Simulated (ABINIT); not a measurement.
# Si (Fd-3m) in ABINIT: further runs

Aim: see how the results for Si move with the level of theory and the settings. Levels: LDA, PBEsol. Tasks: single point, relaxation of cell and atoms.

Program: ABINIT 10.8.3 (patched build). These are calculated values, not measurements. Logs are shortened: lines on timing, memory, paths and dates and some standing lists are left out, and cuts for length are marked. The log counts tension as positive stress, the text compression.

## 1. The crystal as given

It takes space group Fd-3m (No. 227, cubic). The conventional cell has a = 5.444 Å, b = 5.444 Å, c = 5.444 Å, α = 90.00°, β = 90.00°, γ = 90.00°. Si (site symmetry -43m) is surrounded by 4 Si at 2.36 Å.

## 2. Single point, LDA (cell relaxed)

run.abi reads:

```
# Pseudopotentials
pp_dirpath "./"
pseudos "Si.upf"

# Structure
acell 7.2099075945 7.2099075945 7.2099075945
rprim
     0.0000000000     0.7071067812     0.7071067812
     0.7071067812     0.0000000000     0.7071067812
     0.7071067812     0.7071067812     0.0000000000
ntypat 1
znucl 14
natom 2
typat 1 1
xcart
     5.0981745518     5.0981745518     5.0981745518
     7.6472618276     7.6472618276     7.6472618276
chkprim 0
chksymtnons 0
tolsym 1.0e-6

# Plane-wave basis
ecut 16.0

# k points
kptopt 1
ngkpt 6 6 6
nshiftk 1
shiftk 0.0 0.0 0.0

# Exchange and correlation
ixc 7

# Bands and occupations
nband 8
occopt 3
tsmear 0.05 eV

# SCF cycle
nstep 100
tolvrs 1.0e-10

# Output
iomode 3
prtwf 0
prteig 0
prtebands 0
enunit 2
prtden 1
prtvha 1
prtvclmb 1
prtpot 1
prtelf 1
```

Potentials or basis: PseudoDojo NC SR LDA v0.4.1 standard.

Run with:

```
$ abinit run.abi > log 2>&1
```

run.abo:

```text
.Version 10.8.3 of ABINIT
 Symmetries : space group Fd -3 m (#227); Bravais cF (face-center cubic)
================================================================================
 Values of the parameters that define the memory need of the present run
     intxc =       0    ionmov =       0      iscf =       7    lmnmax =       6
     lnmax =       6     mgfft =      27  mpssoang =       3    mqgrid =    3001
     natom =       2  nloc_mem =       1    nspden =       1   nspinor =       1
    nsppol =       1      nsym =      48    n1xccc =    2501    ntypat =       1
    occopt =       3   xclevel =       1
       mpw =         823          nfft =       19683          nkpt =          16
================================================================================
================================================================================

--------------------------------------------------------------------------------
------------- Echo of variables that govern the present computation ------------
--------------------------------------------------------------------------------
 -outvars: echo values of preprocessed input variables --------
            acell      7.2099075945E+00  7.2099075945E+00  7.2099075945E+00 Bohr
              amu      2.80855000E+01
          chkprim           0
      chksymtnons           0
             ecut      1.60000000E+01 Hartree
           enunit           2
              ixc           7
         kptrlatt        6    0    0      0    6    0      0    0    6
          kptrlen      4.32594456E+01
            natom           2
            nband           8
            ngfft          27      27      27
             nkpt          16
            nstep         100
             nsym          48
           ntypat           1
           occopt           3
        prtebands           0
           prteig           0
           prtelf           1
           prtpot           1
         prtvclmb           1
           prtvha           1
            prtwf           0
            rprim      0.0000000000E+00  7.0710678120E-01  7.0710678120E-01
                       7.0710678120E-01  0.0000000000E+00  7.0710678120E-01
                       7.0710678120E-01  7.0710678120E-01  0.0000000000E+00
          spgroup         227
           tolsym      1.00000000E-06
           tolvrs      1.00000000E-10
           tsmear      1.83746611E-03 Hartree
            typat      1  1
           xangst      2.6978377881E+00  2.6978377881E+00  2.6978377881E+00
                       4.0467566823E+00  4.0467566823E+00  4.0467566823E+00
            xcart      5.0981745517E+00  5.0981745517E+00  5.0981745517E+00
                       7.6472618277E+00  7.6472618277E+00  7.6472618277E+00
             xred      4.9999999998E-01  4.9999999998E-01  4.9999999998E-01
                       7.4999999998E-01  7.4999999998E-01  7.4999999998E-01
            znucl       14.00000

================================================================================

 chkinp: Checking input parameters for consistency.

================================================================================
== DATASET  1 ==================================================================

--- !DatasetInfo
iteration_state: {dtset: 1, }
dimensions: {natom: 2, nkpt: 16, mband: 8, nsppol: 1, nspinor: 1, nspden: 1, mpw: 823, }
cutoff_energies: {ecut:  16.0, pawecutdg:  -1.0, }
electrons: {nelect:   8.00000000E+00, charge:   0.00000000E+00, occopt:   3.00000000E+00, tsmear:   1.83746611E-03, }
meta: {optdriver: 0, ionmov: 0, optcell: 0, iscf: 7, paral_kgb: 0, }
...

 Exchange-correlation functional for the present dataset will be:
  LDA: Perdew-Wang 92 LSD fit to Ceperley-Alder data - ixc=7
  J.P.Perdew and Y.Wang, PRB 45, 13244 (1992)

 Real(R)+Recip(G) space primitive vectors, cartesian coordinates (Bohr,Bohr^-1):
 R(1)=  0.0000000  5.0981746  5.0981746  G(1)= -0.0980743  0.0980743  0.0980743
 R(2)=  5.0981746  0.0000000  5.0981746  G(2)=  0.0980743 -0.0980743  0.0980743
 R(3)=  5.0981746  5.0981746  0.0000000  G(3)=  0.0980743  0.0980743 -0.0980743
 Unit cell volume ucvol=  2.6501722E+02 bohr^3
 Angles (23,13,12)=  6.00000000E+01  6.00000000E+01  6.00000000E+01 degrees

 getcut: wavevector=  0.0000  0.0000  0.0000  ngfft=  27  27  27
         ecut(hartree)=     16.000   => boxcut(ratio)=   2.00567

--- Pseudopotential description ------------------------------------------------
- pspini: atom type   1  psp file is ./Si.upf
12 -1012 2 -1 1510                            pspcod,pspxc,lmax,lloc,mmax
     nproj     2     2     2

   1.06720633E+02                                ecore*ucvol(ha*bohr**3)
--------------------------------------------------------------------------------

================================================================================

--- !BeginCycle
iteration_state: {dtset: 1, }
solver: {iscf: 7, nstep: 100, nline: 4, wfoptalg: 0, }
tolerances: {tolvrs: 1.00E-10, }
...

     iter   Etot(hartree)      deltaE(h)  residm     vres2
 ETOT  1  -8.5182889543664    -8.518E+00 2.410E-02 8.886E+00
 ETOT  2  -8.5243468270044    -6.058E-03 2.942E-03 2.767E-01
 ETOT  3  -8.5244150307371    -6.820E-05 5.905E-04 4.457E-03
 ETOT  4  -8.5244156353058    -6.046E-07 7.294E-05 1.141E-05
 ETOT  5  -8.5244156367833    -1.478E-09 1.313E-04 2.660E-08
 ETOT  6  -8.5244156367880    -4.690E-12 2.580E-05 2.083E-10
 ETOT  7  -8.5244156367881    -8.171E-14 2.652E-05 7.328E-13

 At SCF step    7       vres2   =  7.33E-13 < tolvrs=  1.00E-10 =>converged.

 Compute ELF
--------------------------------------------------------------------------------

 Compute kinetic energy density

 Compute gradient of the electron density
 Electron Localization Function (ELF) [min:0;max:1]
)     Maximum=    9.5398E-01  at reduced coord.    0.1111    0.6296    0.6296
)     Minimum=    1.4413E-05  at reduced coord.    0.7407    0.7407    0.7407
   Integrated=    1.1405E+02

--------------------------------------------------------------------------------
 End of ELF section

 Cartesian components of stress tensor (hartree/bohr^3)
  sigma(1 1)=  1.20562403E-06  sigma(3 2)=  0.00000000E+00
  sigma(2 2)=  1.20562403E-06  sigma(3 1)=  0.00000000E+00
  sigma(3 3)=  1.20562403E-06  sigma(2 1)=  0.00000000E+00

--- !ResultsGS
iteration_state: {dtset: 1, }
comment   : Summary of ground state results
lattice_vectors:
- [  0.0000000,   5.0981746,   5.0981746, ]
- [  5.0981746,   0.0000000,   5.0981746, ]
- [  5.0981746,   5.0981746,   0.0000000, ]
lattice_lengths: [   7.20991,    7.20991,    7.20991, ]
lattice_angles: [ 60.000,  60.000,  60.000, ] # degrees, (23, 13, 12)
lattice_volume:   2.6501722E+02
convergence: {deltae: -8.171E-14, res2:  7.328E-13, residm:  2.652E-05, diffor: null, }
etotal    :  -8.52441564E+00
entropy   :   0.00000000E+00
fermie    :   1.88818095E-01
cartesian_stress_tensor: # hartree/bohr^3
- [  1.20562403E-06,   0.00000000E+00,   0.00000000E+00, ]
- [  0.00000000E+00,   1.20562403E-06,   0.00000000E+00, ]
- [  0.00000000E+00,   0.00000000E+00,   1.20562403E-06, ]
pressure_GPa:  -3.5471E-02
xred      :
- [  5.0000E-01,   5.0000E-01,   5.0000E-01, Si]
- [  7.5000E-01,   7.5000E-01,   7.5000E-01, Si]
cartesian_forces: # hartree/bohr
- [ -0.00000000E+00,  -0.00000000E+00,  -0.00000000E+00, ]
- [ -0.00000000E+00,  -0.00000000E+00,  -0.00000000E+00, ]
force_length_stats: {min:   0.00000000E+00, max:   0.00000000E+00, mean:   0.00000000E+00, }
...

 Integrated electronic density in atomic spheres:
 ------------------------------------------------
 Atom  Sphere_radius  Integrated_density
    1        2.00000          1.78554316
    2        2.00000          1.78664613
================================================================================

 ----iterations are completed or convergence reached----

 Mean square residual over all n,k,spin=   40.472E-08; max=  26.523E-06
 reduced coordinates (array xred) for    2 atoms
       0.499999999983      0.499999999983      0.499999999983
       0.749999999983      0.749999999983      0.749999999983
 rms dE/dt=  0.0000E+00; max dE/dt=  0.0000E+00; dE/dt below (all hartree)
    1       0.000000000000      0.000000000000      0.000000000000
    2       0.000000000000      0.000000000000      0.000000000000

 cartesian coordinates (angstrom) at end:
    1      2.69783778814873     2.69783778814873     2.69783778814873
    2      4.04675668226818     4.04675668226818     4.04675668226818

 cartesian forces (hartree/bohr) at end:
    1     -0.00000000000000    -0.00000000000000    -0.00000000000000
    2     -0.00000000000000    -0.00000000000000    -0.00000000000000
 frms,max,avg= 0.0000000E+00 0.0000000E+00   0.000E+00  0.000E+00  0.000E+00 h/b

 cartesian forces (eV/Angstrom) at end:
    1     -0.00000000000000    -0.00000000000000    -0.00000000000000
    2     -0.00000000000000    -0.00000000000000    -0.00000000000000
 frms,max,avg= 0.0000000E+00 0.0000000E+00   0.000E+00  0.000E+00  0.000E+00 e/A
 length scales=  7.209907594500  7.209907594500  7.209907594500 bohr
              =  3.815318789138  3.815318789138  3.815318789138 angstroms
 Fermi (or HOMO) energy (hartree) =   0.18882   Average Vxc (hartree)=  -0.34962
 Eigenvalues (hartree) for nkpt=  16  k points:
 kpt#   1, nband=  8, wtk=  0.00463, kpt=  0.0000  0.0000  0.0000 (reduced coord)
  -0.26530    0.17922    0.17922    0.17922    0.27256    0.27256    0.27256    0.30380
      occupation numbers for kpt#   1
   2.00000    1.98928    1.98928    1.98928    0.00000    0.00000    0.00000    0.00000
 prteigrs : prtvol=0 or 1, do not print more k-points.

 Fermi (or HOMO) energy (eV) =   5.13800   Average Vxc (eV)=  -9.51354
 Eigenvalues (   eV  ) for nkpt=  16  k points:
 kpt#   1, nband=  8, wtk=  0.00463, kpt=  0.0000  0.0000  0.0000 (reduced coord)
  -7.21913    4.87684    4.87684    4.87684    7.41665    7.41665    7.41665    8.26695
 prteigrs : prtvol=0 or 1, do not print more k-points.

--- !EnergyTerms
iteration_state     : {dtset: 1, }
comment             : Components of total free energy in Hartree
kinetic             :  3.10700461897434E+00
hartree             :  5.41592409704456E-01
xc                  : -3.11094511312636E+00
Ewald energy        : -8.45290484161730E+00
psp_core            :  4.02693199533780E-01
local_psp           : -2.32922942880496E+00
non_local_psp       :  1.31737729795712E+00
internal            : -8.52441185737892E+00
'-kT*entropy'       : -3.77940917364437E-06
total_energy        : -8.52441563678810E+00
total_energy_eV     : -2.31961166413921E+02
band_energy         : -7.33260339747819E-02
...

 Cartesian components of stress tensor (hartree/bohr^3)
  sigma(1 1)=  1.20562403E-06  sigma(3 2)=  0.00000000E+00
  sigma(2 2)=  1.20562403E-06  sigma(3 1)=  0.00000000E+00
  sigma(3 3)=  1.20562403E-06  sigma(2 1)=  0.00000000E+00

-Cartesian components of stress tensor (GPa)         [Pressure= -3.5471E-02 GPa]
- sigma(1 1)=  3.54706836E-02  sigma(3 2)=  0.00000000E+00
- sigma(2 2)=  3.54706836E-02  sigma(3 1)=  0.00000000E+00
- sigma(3 3)=  3.54706836E-02  sigma(2 1)=  0.00000000E+00

== END DATASET(S) ==============================================================
================================================================================

 -outvars: echo values of variables after computation  --------
            acell      7.2099075945E+00  7.2099075945E+00  7.2099075945E+00 Bohr
           etotal     -8.5244156368E+00
            fcart     -0.0000000000E+00 -0.0000000000E+00 -0.0000000000E+00
                      -0.0000000000E+00 -0.0000000000E+00 -0.0000000000E+00
            rprim      0.0000000000E+00  7.0710678120E-01  7.0710678120E-01
                       7.0710678120E-01  0.0000000000E+00  7.0710678120E-01
                       7.0710678120E-01  7.0710678120E-01  0.0000000000E+00
           strten      1.2056240319E-06  1.2056240319E-06  1.2056240319E-06
                       0.0000000000E+00  0.0000000000E+00  0.0000000000E+00
           xangst      2.6978377881E+00  2.6978377881E+00  2.6978377881E+00
                       4.0467566823E+00  4.0467566823E+00  4.0467566823E+00
             xred      4.9999999998E-01  4.9999999998E-01  4.9999999998E-01
                       7.4999999998E-01  7.4999999998E-01  7.4999999998E-01
 Calculation completed.
```

Wall time 2.7 s (1 thread of Intel Xeon at 2.70GHz, shared host); peak memory 0.07 GiB.

Results:

* Free energy: -231.9612 eV
* Pressure: 0.0 GPa
* Band gap on the k mesh: 0.58 eV, indirect (least direct gap 2.54 eV)
* Valence electrons inside the program's atomic spheres: Si 1.79 (radii [1.0584] Å)

## 3. Relaxation of cell and atoms, PBEsol

run.abi reads:

```
pp_dirpath "./"
pseudos "Si.upf"

acell 3*1.0 Angstrom
rprim
     0.0000000000     2.7218511865     2.7218511865
     2.7218511865     0.0000000000     2.7218511865
     2.7218511865     2.7218511865     0.0000000000
ntypat 1
znucl 14
natom 2
typat 1 1
chkprim 0
chksymtnons 0
tolsym 1.0e-6
xred
            1/2            1/2            1/2
            3/4            3/4            3/4

ecut 18.0
ecutsm 0.5

kptopt 1
ngkpt 6 6 6
nshiftk 1
shiftk 0.0 0.0 0.0

ixc -116133

nband 8
occopt 3
tsmear 0.00183747

nstep 80
tolvrs 1.0e-12

iomode 3
prteig 0
prtebands 0
prtwf 0
prtden 0

ionmov 2
optcell 2
ntime 50
tolmxf 2.0e-5
dilatmx 1.08
```

Potentials or basis: PseudoDojo NC SR PBEsol v0.4.1 standard.

Run with:

```
$ abinit run.abi > log 2>&1
```

Run time: 8.1 s. Hardware: 1 thread of Intel Xeon Platinum 8375C at 2.90GHz (Ice Lake), shared host; peak memory 0.07 GiB.

Results (log left out):

* Free energy: -230.2646 eV
* Relaxed volume: 20.04 Å³/atom
* Relaxed cell: a = 3.841 Å, b = 3.841 Å, c = 3.841 Å, α = 60.00°, β = 60.00°, γ = 60.00°
* Space group after relaxing (to 0.05 Å): Fd-3m (No. 227)
* Energy gained by relaxing: 0.2 meV/atom
* Ionic steps: 3
* Pressure after relaxing: 0.0 GPa
* Band gap on the k mesh: 0.59 eV, indirect (least direct gap 2.51 eV)

Step by step:
```
step  energy change (eV)  largest force (eV/Å)  pressure (GPa)  volume (Å³)
   1              0.0000                0.0000           -0.56        40.33
   2             -0.0002                0.0000           -0.41        40.26
   3             -0.0004                0.0000            0.00        40.08
```

Final structure:
```xyz
2
Lattice="0.0000 2.7163 2.7163 2.7163 0.0000 2.7163 2.7163 2.7163 0.0000" Properties=species:S:1:pos:R:3 pbc="T T T"
Si    2.7163    2.7163    2.7163
Si    4.0745    4.0745    4.0745
```

A k mesh can miss the band edges. As with any semilocal functional, this PBEsol gap is likely too small.

## 4. Single point, PBEsol (cell relaxed)

run.abi reads:

```
# Pseudopotentials
pp_dirpath "./"
pseudos "Si.upf"

# Structure
acell 3*1.0
rprim
     0.0000000000     5.1330807413     5.1330807413
     5.1330807413     0.0000000000     5.1330807413
     5.1330807413     5.1330807413     0.0000000000
ntypat 1
znucl 14
natom 2
typat 1 1
xred
     0.5000000000     0.5000000000     0.5000000000
     0.7500000000     0.7500000000     0.7500000000
chkprim 0
chksymtnons 0
tolsym 1.0e-6

# Plane-wave basis
ecut 18.0

# k points
kptopt 1
ngkpt 6 6 6
nshiftk 1
shiftk 0.0 0.0 0.0

# Exchange and correlation
ixc -116133

# Bands and occupations
nband 8
occopt 3
tsmear 0.00183747

# SCF cycle
nstep 100
tolvrs 1.0e-10

# Output
iomode 3
prtwf 0
prteig 0
prtebands 0
enunit 1
prtden 1
prtvha 1
prtvclmb 1
prtpot 1
prtelf 1
```

Run with:

```
$ abinit run.abi > log 2>&1
```

Wall time 3 s (1 thread of Intel Xeon Platinum 8375C at 2.90GHz (Ice Lake), shared host); peak memory 0.07 GiB.

It converged, with:

- Free energy: -230.2647 eV
- Pressure: 0.0 GPa
- Band gap on the k mesh: 0.59 eV, indirect (least direct gap 2.51 eV)
- Valence electrons inside the program's atomic spheres: Si 1.78, 1.75 (radii [1.0584] Å)

Levels at points of the mesh, in eV from the valence-band top:
```
           k point  band 2  band 3  band 4  band 5  band 6  band 7
(0.00, 0.00, 0.00)    0.00    0.00    0.00    2.51    2.51    2.51
(0.50, 0.00, 0.00)   -7.01   -1.21   -1.21    1.45    3.27    3.27
(0.50, 0.50, 0.00)   -7.83   -2.88   -2.88    0.59    0.59   10.03
```

A k mesh can miss the band edges.

## 5. Summary

| task | level | potentials or basis | cell | cutoff (eV) | cell freedom (optcell) | optimiser (ionmov) | cutoff smearing ecutsm (Ha) | force stop (Ha/bohr) | gap on the mesh (eV) | pressure (GPa) |
| --- | --- | --- | --- | --- | --- | --- | --- | --- | --- | --- |
| single point | LDA | PseudoDojo NC SR LDA v0.4.1 standard | cell relaxed | 435 | - | - | - | - | 0.58 | 0.0 |
| relaxation of cell and atoms | PBEsol | PseudoDojo NC SR PBEsol v0.4.1 standard | relaxed | 490 | 2 | 2 | 0.5 | 2e-05 | 0.59 | 0.0 |
| single point | PBEsol | PseudoDojo NC SR PBEsol v0.4.1 standard | cell relaxed | 490 | - | - | - | - | 0.59 | 0.0 |

Alike in all rows: no spin polarisation; k mesh 6 × 6 × 6; smearing fermi-dirac 0.05 eV.

Total energies depend on the potentials used, so only differences within one code and one set of settings carry meaning.
